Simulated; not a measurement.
Input and command of a calculation (plane waves; scalar-relativistic PAW potentials unless the input names others):

```yaml
crystal:
  lattice:
    - [2.6895239996, 0.0, 0.0]
    - [-1.3447619998, 2.3291961078, 0.0]
    - [0.0, 0.0, 28.6538418981]
  atoms:
    - { symbol: Ru, position: [0.6666666667, 0.3333333333, 0.2966443394] }
    - { symbol: Ru, position: [0.3333333333, 0.6666666667, 0.3708389441] }
    - { symbol: Ru, position: [0.6666129153, 0.3333870847, 0.444793578] }
    - { symbol: Ru, position: [0.3333402271, 0.6666597729, 0.5181085421] }
    - { symbol: Ru, position: [0.6556575862, 0.3443424138, 0.5944773305] }
    - { symbol: C, position: [0.0217867337, -0.0217867337, 0.6466336539] }
    - { symbol: O, position: [0.0123489168, -0.0123489168, 0.6874056929] }
basis:
  ecutwfc: "120 eV"
kpoints:
  mp_grid: { grid: [12, 12, 1] }
hamiltonian:
  xc: pbesol
scf:
  occupations: { method: gaussian, width: 0.1 }
  max_iter: 80
output:
  forces: true
  eigenvalues: true
efield:
  axis: 3
  dipole_correction: true
  ramp_width: 0.04
```

```bash
dft run input.yaml --threads 2 --pin off --max-ram 5120MiB --backend cpu --events-out ev --progress --plain --runs-dir out
```

Abridged log:
```
Basis set: ecut = 120 eV, 585 PW (Γ), exchange–correlation on 20×20×216 points (8 copies of the dense FFT grid, shifted against one another)
Bands: 54, of which v1, the nominal top of the filled ones, is band 45 counted from 1 (44 counted from 0)
Symmetry: 2 space group operations
k-points: 43 of 144 (time reversal used)
SCF iter   1: F=—  HF=-29470.614431 eV  |F-HF|=—  |Δ(HF+E_count)|=         —  Δρ=4.60e-1  dr2=4.96e2  ethr=1.77e-3  p=-0.044 e·Å  D=-4.46e-2 V/Å  ΔV_dip=1.28 eV  dr2_dipole=2.85e-1  V_vac-E_F(+/−)=-0.28/-1.56 eV  ⟨swp⟩=8.8  Hψ=11693  notcnv=0  defer=1
efield: sawtooth ramp at fractional position 0.9720 (placed from the atoms, in the widest stretch of the axis that holds none; the zero of the levels goes with the place), width 0.0400; the density the first Hamiltonian is built on has a dipole p = -0.044 e·Å; the dipole correction subtracts the counter field D = -4.46e-2 V/Å, which shifts the + side's vacuum level by +1.28 eV against the − side's; the planar-averaged density in the ramp window peaks in size at 2.5e-4 e/Å³
SCF iter   2: F=—  HF=-29330.586385 eV  |F-HF|=—  |Δ(HF+E_count)|=    1.40e2  Δρ=1.65e-1  dr2=7.94e1  ethr=1.77e-3  p=-0.064 e·Å  D=-6.48e-2 V/Å  ΔV_dip=1.86 eV  dr2_dipole=8.61e0  V_vac-E_F(+/−)=3.93/2.09 eV  ⟨swp⟩=9.4  Hψ=10764  notcnv=0  defer=112
SCF iter   3: F=—  HF=-29307.131110 eV  |F-HF|=—  |Δ(HF+E_count)|=    2.35e1  Δρ=2.63e-2  dr2=9.46e0  ethr=1.77e-3  p=-0.036 e·Å  D=-3.62e-2 V/Å  ΔV_dip=1.04 eV  dr2_dipole=6.50e-2  V_vac-E_F(+/−)=23.01/22.15 eV  ⟨swp⟩=8.5  Hψ=8783  notcnv=0  defer=144
SCF iter   4: F=—  HF=-29305.973236 eV  |F-HF|=—  |Δ(HF+E_count)|=    1.16e0  Δρ=9.19e-3  dr2=7.85e-1  ethr=1.77e-3  p=0.006 e·Å  D=6.36e-3 V/Å  ΔV_dip=-0.18 eV  dr2_dipole=5.12e-2  V_vac-E_F(+/−)=16.64/16.94 eV  ⟨swp⟩=4.2  Hψ=5125  notcnv=0  defer=120
SCF iter   5: F=—  HF=-29305.842836 eV  |F-HF|=—  |Δ(HF+E_count)|=   1.30e-1  Δρ=4.32e-3  dr2=1.72e-1  ethr=8.72e-4  p=-0.007 e·Å  D=-7.27e-3 V/Å  ΔV_dip=0.21 eV  dr2_dipole=2.20e-3  V_vac-E_F(+/−)=13.94/13.82 eV  ⟨swp⟩=3.5  Hψ=3809  notcnv=0  defer=113
SCF iter   6: F=—  HF=-29305.804566 eV  |F-HF|=—  |Δ(HF+E_count)|=   3.83e-2  Δρ=2.38e-3  dr2=4.56e-2  ethr=1.91e-4  p=-0.011 e·Å  D=-1.10e-2 V/Å  ΔV_dip=0.31 eV  dr2_dipole=2.37e-3  V_vac-E_F(+/−)=12.23/11.99 eV  ⟨swp⟩=3.2  Hψ=4867  notcnv=0  defer=100
SCF iter   7: F=—  HF=-29305.795668 eV  |F-HF|=—  |Δ(HF+E_count)|=   8.90e-3  Δρ=6.46e-4  dr2=3.60e-3  ethr=5.07e-5  p=-0.013 e·Å  D=-1.33e-2 V/Å  ΔV_dip=0.38 eV  dr2_dipole=4.80e-5  V_vac-E_F(+/−)=11.77/11.46 eV  ⟨swp⟩=2.2  Hψ=3550  notcnv=0  defer=100
SCF iter   8: F=—  HF=-29305.795050 eV  |F-HF|=—  |Δ(HF+E_count)|=   6.18e-4  Δρ=2.45e-4  dr2=7.55e-4  ethr=4.00e-6  p=-0.016 e·Å  D=-1.60e-2 V/Å  ΔV_dip=0.46 eV  dr2_dipole=5.57e-5  V_vac-E_F(+/−)=11.68/11.29 eV  ⟨swp⟩=3.2  Hψ=4353  notcnv=0  defer=100
SCF iter   9: F=—  HF=-29305.794972 eV  |F-HF|=—  |Δ(HF+E_count)|=   7.83e-5  Δρ=9.49e-5  dr2=9.18e-5  ethr=8.38e-7  p=-0.018 e·Å  D=-1.81e-2 V/Å  ΔV_dip=0.52 eV  dr2_dipole=1.30e-5  V_vac-E_F(+/−)=11.65/11.20 eV  ⟨swp⟩=2.7  Hψ=3437  notcnv=0  defer=100
SCF iter  10: F=—  HF=-29305.795269 eV  |F-HF|=—  |Δ(HF+E_count)|=   2.97e-4  Δρ=3.69e-5  dr2=6.37e-6  ethr=1.02e-7  p=-0.019 e·Å  D=-1.91e-2 V/Å  ΔV_dip=0.55 eV  dr2_dipole=2.43e-8  V_vac-E_F(+/−)=11.67/11.19 eV  ⟨swp⟩=3.3  Hψ=4802  notcnv=0  defer=100
SCF iter  11: F=—  HF=-29305.795268 eV  |F-HF|=—  |Δ(HF+E_count)|=   1.40e-6  Δρ=1.20e-5  dr2=9.25e-7  ethr=7.08e-9  p=-0.019 e·Å  D=-1.93e-2 V/Å  ΔV_dip=0.55 eV  dr2_dipole=3.13e-7  V_vac-E_F(+/−)=11.67/11.18 eV  ⟨swp⟩=2.5  Hψ=3598  notcnv=0  defer=100
SCF iter  12: F=—  HF=-29305.795268 eV  |F-HF|=—  |Δ(HF+E_count)|=  8.04e-10  Δρ=4.74e-6  dr2=1.39e-7  ethr=1.03e-9  p=-0.019 e·Å  D=-1.93e-2 V/Å  ΔV_dip=0.55 eV  dr2_dipole=1.59e-8  V_vac-E_F(+/−)=11.67/11.18 eV  ⟨swp⟩=2.6  Hψ=3618  notcnv=0  defer=100
SCF iter  13: F=-29305.795268 eV  HF=-29305.795268 eV  |F-HF|=2.31e-8  |Δ(HF+E_count)|=   8.54e-9  Δρ=1.70e-6  dr2=2.46e-8  ethr=1.11e-10  p=-0.019 e·Å  D=-1.94e-2 V/Å  ΔV_dip=0.56 eV  dr2_dipole=2.98e-9  V_vac-E_F(+/−)=11.67/11.18 eV  ⟨swp⟩=22.7  Hψ=16144  notcnv=0
SCF 1 converged in 13 iterations: F = -29305.795268 eV  dr2 = 2.46e-8
SCF converged after 13 iterations
Free energy (F): -29305.795268 eV
Harris-Foulkes:  -29305.795268 eV  (|F-HF|=2.31e-8)
Internal energy: -29305.779326 eV  (E = F + TS)
E sigma→0 (E₀):  -29305.787297 eV
Entropy (-TS):   -0.015941 eV (-2.277 meV/atom)
Fermi energy:    6.223286 eV
Dipole field:    D = -0.019486 V/Å  (p = -0.019330 e·Å, saw-weighted, corrected)
Work function:   Φ+ = 11.6717 eV (in doubt: plateau slope 2.9e-1 eV/Å)   Φ− = 11.1809 eV (in doubt: plateau slope 2.6e-1 eV/Å)
Levels:          The Fermi level and band energies are counted from a zero that moves with the ramp; work functions are not
Vacuum region:   at the solve's end the planar-averaged density reaches 9.99e-4 e/Å³ inside the ramp window [0.9371, 0.0469] (bound 1e-5 e/Å³)
--- Forces (eV/Å), atoms counted from 1 ---
  atom   1  Ru    -0.00445459     0.00257186   -15.17195048
  atom   2  Ru    -0.00187239     0.00108103     0.14003088
  atom   3  Ru     0.00796265    -0.00459724    -0.79503956
  atom   4  Ru    -0.69268175     0.39992000     4.23622929
  atom   5  Ru     0.41131107    -0.23747056     5.91003900
  atom   6  C      0.68673949    -0.39648923    -1.14395670
  atom   7  O     -0.40652805     0.23470908     6.82704040
```

**Question.** What should be changed?

**Answer.** The fault is a cutoff far too low (basis.ecutwfc: 420 → "120 eV", the first being the value of the sound run). Setting it back cures it. The log, from which this was withheld above, says: «Warning: basis.ecutwfc = 120 eV is below the records' recommended 420 eV, and the density's cutoff is lower with it unless basis.ecutrho_ratio is high enough to keep the records' density cutoff: compare with a run at a higher cutoff» «WARN: efield: at this solve's end the planar-averaged density reaches 9.99e-4 e/Å³ inside the ramp window [0.9371, 0.0469] (bound 1e-5 e/Å³); the window's nearer edge stands 7.16 Å from this solve's nearest atom along the axis. Its work functions, free energy, forces, stress, dipole, levels and responses can be off …» The run converged all the same, with an energy at zero smearing 83.1 eV/atom above the reference's, largest force 15.172 eV/Å, no gap on the mesh, so convergence alone doesn't show that an input is right. A reference run on usual settings, whose relaxation ended at this geometry, converged, and the end of its own relaxation has largest force 0.741 eV/Å (on an atom or along a direction that it held fixed), no gap on the mesh.

It took 6.3 s on 2 threads of Arm Neoverse V2, on a shared host, peak memory 0.3 GiB.